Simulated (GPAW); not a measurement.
Runs of GPAW 26.7.0 on Zr. It takes space group P6_3/mmc (No. 194, hexagonal). The conventional cell has a = 3.232 Å, b = 3.232 Å, c = 5.147 Å, α = 90.00°, β = 90.00°, γ = 120.00°. Zr (site symmetry -6m2) is surrounded by 12 Zr at 3.18 to 3.23 Å. 

```tsv
task	level	potentials or basis	cell	k mesh	smearing	optimizer	fmax	max steps	convergence	band path	gap on the mesh (eV)	pressure (GPa)	relaxed volume (Å³/atom)
relaxation of cell and atoms	revPBE+D3(BJ)	the program's PAW data sets (release 1.2.1) made for this functional, pw	relaxed	9 × 9 × 5	fermi-dirac 0.05 eV	LBFGS	0.01 eV/Å	60	density=1e-05 forces=0.0001	-	none	0.0	22.03
single point	PBE	GPAW PAW data sets (gpaw-data 1.2.1), pw	as given	9 × 9 × 5	gaussian 0.015 eV	-	-	-	-	-	none	0.2	-
band structure	PBEsol	PAW data sets generated in the run's folder for this functional, pw	as given	9 × 9 × 5	fermi-dirac 0.05 eV	-	-	-	-	GMKGALHA,LM,KH	-	(a)	-
relaxation of cell and atoms	PBE+D3(BJ)	GPAW PAW data sets (gpaw-data 1.2.1), pw	relaxed	9 × 9 × 5	fermi-dirac 0.05 eV	FIRE	0.05 eV/Å	40	density=1e-05 forces=0.0001	-	none	0.0	(b)
relaxation of cell and atoms	LDA	the program's PAW data sets (release 1.2.1) made for this functional, pw	relaxed	9 × 9 × 5	fermi-dirac 0.05 eV	BFGS	0.01 eV/Å	100	density=1e-05 forces=0.0001	-	none	0.0	21.70
relaxation of cell and atoms	RPBE+D4	the program's PAW data sets (release 1.2.1) made for this functional, pw	relaxed	9 × 9 × 5	fermi-dirac 0.05 eV	BFGS	0.02 eV/Å	100	density=1e-05 forces=0.0001	-	none	0.0	23.31
relaxation of cell and atoms	PBE+D3	GPAW PAW data sets (gpaw-data 1.2.1), pw	relaxed	7 × 7 × 4	fermi-dirac 0.05 eV	BFGS	0.02 eV/Å	60	-	-	none	0.1	22.44
```

Alike in all rows: no spin polarisation; cutoff (eV) 600.

Question: Estimate the missing entries.

Answer: (a) -3.6; (b) 22.38.

Caveats: the real-space grid changes only in steps as the cell moves (some runs); pairwise dispersion overbinds metals, which lowers pressure and volume (some runs).

A k mesh can miss the band edges, and the runs leave out spin-orbit coupling on Zr.

A gap of «none» marks a metal or a gap under the smearing width.

Not every run made on this cell is shown here.

Wall times with 2 atoms in the input: PBE single point, 22 s; PBE+D3 cell relaxation, 25 s; PBEsol band structure, 63 s; RPBE+D4 cell relaxation, 2 min; revPBE+D3(BJ) cell relaxation, 3 min; PBE+D3(BJ) cell relaxation, 3.1 min; LDA cell relaxation, 3.3 min. They ran on one thread of various Arm Neoverse and Intel Xeon processors. The times give a sense of scale, and aren't a controlled comparison. The hosts were shared with other jobs.
